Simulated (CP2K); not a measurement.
# Fe (P-1) in CP2K: a series of runs, part 2 of 2

CP2K 2026.2.

### Step 3. Single point, PBE, collinear spin, ferromagnetic start

fe_scf.inp

```
&GLOBAL
  PROJECT fe_scf
  RUN_TYPE ENERGY_FORCE
  PRINT_LEVEL LOW
&END GLOBAL
&FORCE_EVAL
  METHOD QS
  STRESS_TENSOR ANALYTICAL
  &DFT
    BASIS_SET_FILE_NAME BASIS_MOLOPT_UZH
    POTENTIAL_FILE_NAME POTENTIAL_UZH
    UKS T
    MULTIPLICITY 11
    &MGRID
      CUTOFF 500
      REL_CUTOFF 60
      NGRIDS 5
    &END MGRID
    &QS
      METHOD GPW
      EPS_DEFAULT 1.0E-10
    &END QS
    &KPOINTS
      SCHEME MONKHORST-PACK 5 10 10
      GAMMA_CENTERED T
      SYMMETRY T
      SYMMETRY_BACKEND SPGLIB
    &END KPOINTS
    &SCF
      SCF_GUESS ATOMIC
      EPS_SCF 1.0E-6
      MAX_SCF 150
      ADDED_MOS 16 26
      CHOLESKY OFF
      EPS_EIGVAL 1.0E-7
      &DIAGONALIZATION ON
        ALGORITHM STANDARD
      &END DIAGONALIZATION
      &MIXING ON
        METHOD PULAY_MIXING
        ALPHA 0.4
        BETA 1.5
        NBUFFER 6
      &END MIXING
      &SMEAR ON
        METHOD FERMI_DIRAC
        ELECTRONIC_TEMPERATURE [K] 580.226
      &END SMEAR
    &END SCF
    &XC
      &XC_FUNCTIONAL PBE
      &END XC_FUNCTIONAL
    &END XC
    &PRINT
      &KPOINTS ON
      &END KPOINTS
      &MULLIKEN ON
      &END MULLIKEN
      &MO ON
        ENERGIES T
        OCCUPATION_NUMBERS T
        &EACH
          QS_SCF 0
        &END EACH
        ADD_LAST NUMERIC
      &END MO
      &LOWDIN ON
      &END LOWDIN
      &HIRSHFELD ON
        SHAPE_FUNCTION DENSITY
      &END HIRSHFELD
    &END PRINT
  &END DFT
  &SUBSYS
    &CELL
      A 4.9630674503 0.0000000000 0.0000000000
      B 1.2958741115 2.1542860871 0.0000000000
      C 1.2554304978 0.7104572700 2.0721422151
      PERIODIC XYZ
    &END CELL
    &COORD
      Fe  0.0000000000 0.0000000000 0.0000000000
      Fe  2.4815337251 0.0000000000 0.0000000000
    &END COORD
    &KIND Fe
      BASIS_SET DZVP-MOLOPT-PBE-GTH-q16
      POTENTIAL GTH-PBE-q16
      MAGNETIZATION 4.5
    &END KIND
    &PRINT
      &ATOMIC_COORDINATES ON
      &END ATOMIC_COORDINATES
      &CELL ON
      &END CELL
      &SYMMETRY ON
      &END SYMMETRY
    &END PRINT
  &END SUBSYS
  &PRINT
    &FORCES ON
    &END FORCES
    &STRESS_TENSOR ON
    &END STRESS_TENSOR
  &END PRINT
&END FORCE_EVAL
```

Potentials or basis: POTENTIAL_UZH Fe GTH-PBE-q16; DZVP-MOLOPT-PBE-GTH basis.

Run with:

```bash
> OMP_NUM_THREADS=1 cp2k.psmp -i fe_scf.inp -o fe_scf.out
```

fe_scf.out:

```text

 CP2K| version string:                                       CP2K version 2026.2
 CP2K| Input file name                                                fe_scf.inp

 GLOBAL| Force Environment number                                              1
 GLOBAL| Basis set file name                                    BASIS_MOLOPT_UZH
 GLOBAL| Potential file name                                       POTENTIAL_UZH
 GLOBAL| MM Potential file name                                     MM_POTENTIAL
 GLOBAL| Coordinate file name                                      __STD_INPUT__
 GLOBAL| Method name                                                        CP2K
 GLOBAL| Project name                                                     fe_scf
 GLOBAL| Run type                                                   ENERGY_FORCE
 GLOBAL| FFT library                                                       FFTW3
[... 6 lines left out ...]
 GLOBAL| Total number of message passing processes                             1
 GLOBAL| Number of threads for this process                                    1
 GLOBAL| CPU model name                          Intel(R) Xeon(R) Platinum 8488C

 CELL| Volume [angstrom^3]:                                            22.155069
[... 824 lines left out ...]

 #  Atom  Element  Kind  Atomic population (alpha,beta) Net charge  Spin moment
       1     Fe       1         9.241384     6.758616     0.000000     2.482767
       2     Fe       1         9.241384     6.758616    -0.000000     2.482768
 # Total charge and spin       18.482767    13.517233     0.000000     4.965535

 ENERGY| Total FORCE_EVAL ( QS ) energy [hartree]           -247.165146309875610

 FORCES| Atomic forces [hartree/bohr]
 FORCES|   Atom     x               y               z               |f|
 FORCES|      1  2.01171924E-10 -2.38497148E-10 -1.59632857E-10   3.50476364E-10
 FORCES|      2 -1.45957791E-07  2.54103430E-09  2.85639162E-09   1.46007851E-07
 FORCES| Sum    -1.45756619E-07  2.30253715E-09  2.69675877E-09
 FORCES| Total atomic force                                       1.45799747E-07

 STRESS| Analytical stress tensor [bar]
 STRESS|                        x                   y                   z
 STRESS|      x        1.82736744050E+05   2.34135091500E+04  -1.13064372499E+04
 STRESS|      y        2.34135091500E+04   1.85985105194E+05  -2.29676397930E+03
 STRESS|      z       -1.13064372499E+04  -2.29676397930E+03   1.97173478180E+05
 STRESS| 1/3 Trace                                             1.88631775808E+05
 STRESS| Determinant                                           6.56958700644E+15

 STRESS| Eigenvectors and eigenvalues of the analytical stress tensor [bar]
 STRESS|                        1                   2                   3
 STRESS| Eigenvalues   1.59634039284E+05   1.92737858675E+05   2.13523429464E+05
 STRESS|      x           0.742662024124      0.226267691293      0.630282515862
 STRESS|      y          -0.643808906889      0.500256033446      0.579011219590
 STRESS|      z           0.184291099446      0.835791141899     -0.517194313375
```

It took 4.2 min on 1 thread of Intel Xeon Platinum 8488C (Sapphire Rapids), shared host; peak memory 0.54 GiB.

What came out:

| Property | Result |
| --- | --- |
| Free energy | -6725.7057 eV |
| Pressure | 18.9 GPa |
| Band gap on the k mesh | none (metal or under the smearing width) |
| Net moment | 4.97 μB per cell |
| Absolute moment | 5.10 μB per cell |
| Site moments | Fe +2.48 μB |

Stress tensor (GPa, compression positive):
```
18.27  2.34 -1.13
 2.34 18.60 -0.23
-1.13 -0.23 19.72
```

Caveat: the basis of atomic orbitals isn't converged, which shifts pressures, moduli and gaps.

### Step 4. Single point, PBE, collinear spin, antiferromagnetic start

Changes to fe_scf.inp since step 3:

```diff
@@ -12,3 +12,3 @@
     UKS T
-    MULTIPLICITY 11
+    MULTIPLICITY 1
     &MGRID
@@ -32,3 +32,3 @@
       MAX_SCF 150
-      ADDED_MOS 16 26
+      ADDED_MOS 16 16
       CHOLESKY OFF
@@ -81,9 +81,16 @@
     &COORD
-      Fe  0.0000000000 0.0000000000 0.0000000000
-      Fe  2.4815337251 0.0000000000 0.0000000000
+      Fe1 0.0000000000 0.0000000000 0.0000000000
+      Fe2 2.4815337251 0.0000000000 0.0000000000
     &END COORD
-    &KIND Fe
+    &KIND Fe1
+      ELEMENT Fe
       BASIS_SET DZVP-MOLOPT-PBE-GTH-q16
       POTENTIAL GTH-PBE-q16
-      MAGNETIZATION 4.5
+      MAGNETIZATION 3.0
+    &END KIND
+    &KIND Fe2
+      ELEMENT Fe
+      BASIS_SET DZVP-MOLOPT-PBE-GTH-q16
+      POTENTIAL GTH-PBE-q16
+      MAGNETIZATION -3.0
     &END KIND
```

Run with:

```bash
> OMP_NUM_THREADS=1 cp2k.psmp -i fe_scf.inp -o fe_scf.out
```

It took 5.4 min on 1 thread of Intel Xeon Platinum 8488C (Sapphire Rapids), shared host; peak memory 0.54 GiB.

It converged, with:

* Free energy: -6725.6127 eV
* Pressure: 2.1 GPa
* Band gap on the k mesh: none (metal or under the smearing width)
* Net moment: 0.00 μB per cell
* Absolute moment: 3.83 μB per cell
* Site moments: Fe +1.96, -1.96 μB

Stress tensor (GPa, compression positive):
```
 7.39 -6.90 -3.28
-6.90  2.44  1.71
-3.28  1.71 -3.47
```

Levels at points of the mesh, in eV from the Fermi level:
Spin up:
| k point | band 13 | band 14 | band 15 | band 16 | band 17 | band 18 | band 19 | band 20 |
| --- | --- | --- | --- | --- | --- | --- | --- | --- |
| (0.00, 0.00, 0.00) | -1.85 | -1.81 | -1.50 | 0.02 | 0.07 | 0.07 | 1.35 | 1.38 |
| (0.00, 0.00, 0.50) | -1.42 | -0.39 | -0.25 | 0.55 | 1.22 | 1.29 | 1.95 | 2.93 |
| (0.00, 0.50, 0.00) | -1.49 | -0.23 | -0.10 | 0.59 | 1.25 | 1.27 | 1.95 | 2.52 |
| (0.00, 0.50, 0.50) | -1.43 | -0.22 | -0.21 | 0.57 | 1.23 | 1.28 | 1.94 | 2.76 |
Spin down:
```
           k point  band 12  band 13  band 14  band 15  band 16  band 17  band 18  band 19  band 20  band 21
(0.00, 0.00, 0.00)    -2.35    -1.85    -1.81    -1.50     0.02     0.07     0.07     1.35     1.38     7.64
(0.00, 0.00, 0.50)    -2.27    -1.42    -0.39    -0.25     0.55     1.22     1.29     1.95     2.93     7.06
(0.00, 0.50, 0.00)    -2.28    -1.49    -0.23    -0.10     0.59     1.25     1.27     1.95     2.52     7.41
(0.00, 0.50, 0.50)    -2.30    -1.43    -0.22    -0.21     0.57     1.23     1.28     1.94     2.76     7.28
```

Caveat: the basis of atomic orbitals isn't converged, which shifts pressures, moduli and gaps.

### Step 5. Summary

```tsv
spin	MULTIPLICITY of the start	ADDED_MOS	gap on the mesh (eV)	pressure (GPa)	moment (μB)
collinear, ferromagnetic start	7	[16, 22]	-	18.9	4.97
collinear, ferromagnetic start	11	[16, 26]	none	18.9	4.97
collinear, antiferromagnetic start	1	[16, 16]	none	2.1	0.00
```

Alike in all rows: task single point; level PBE; potentials or basis POTENTIAL_UZH Fe GTH-PBE-q16; DZVP-MOLOPT-PBE-GTH basis; cell as given; k mesh 5 × 10 × 10; smearing fermi-dirac 0.05 eV.

Caveats: the basis of atomic orbitals isn't converged, which shifts pressures, moduli and gaps.

Total energies depend on the potentials used, so only differences within one code and one set of settings carry meaning.
